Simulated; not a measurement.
# CuPd: strain energy, fitted

CuPd, Pm-3m, a = 2.980 Å. The structure is a COD entry; whether it is the stable form wasn't checked. The program: r2SCAN, PAW, 500 eV, Γ-centred 18×18×18 mesh on 2 atoms, Gaussian smearing 0.10 eV; no spin polarisation. Series: shear of c along a, cell held, atoms fixed by symmetry; x is the strain in per cent (engineering shear). y is the free energy over the unstrained cell, V0 = 13.230 Å³/atom. Symmetry makes y even in x.

| x (%) | y (meV/atom) |
| --- | --- |
| 0.0 | 0.00 |
| 1.0 | 0.41 |
| 2.0 | 1.63 |
| 3.0 | 3.64 |
| 4.0 | 6.46 |
| 6.0 | ? |

**Question.** Fit y = c2 x² + c4 x⁴ to the other rows, turn c2 into a modulus, and predict the missing energy.

**Answer.** Least squares on the rows shown. y = 0.4068 x² − 0.0001955 x⁴. In eV per unit strain² c2 is 4.068; this is the shear stiffness (E = ½ C V0 γ²): 2 × 4.068 × 160.2 / (13.230) = 99 GPa. At x = 6.0 the fit asked for gives 14.39 meV/atom. The run gave 14.44 meV/atom, so the fit is 0.05 meV/atom too low, a small miss on the scale of the series. The form still works here, 50 % of the fitted range beyond its end.

Cost: 6 of the runs behind this (r2SCAN single point; inputs of 2 atoms) needed 30 s to 2.5 min of wall time each (median 2 min), on one thread of Arm Neoverse N1 or Arm Neoverse V2. The hosts were shared, and the program was a development build.
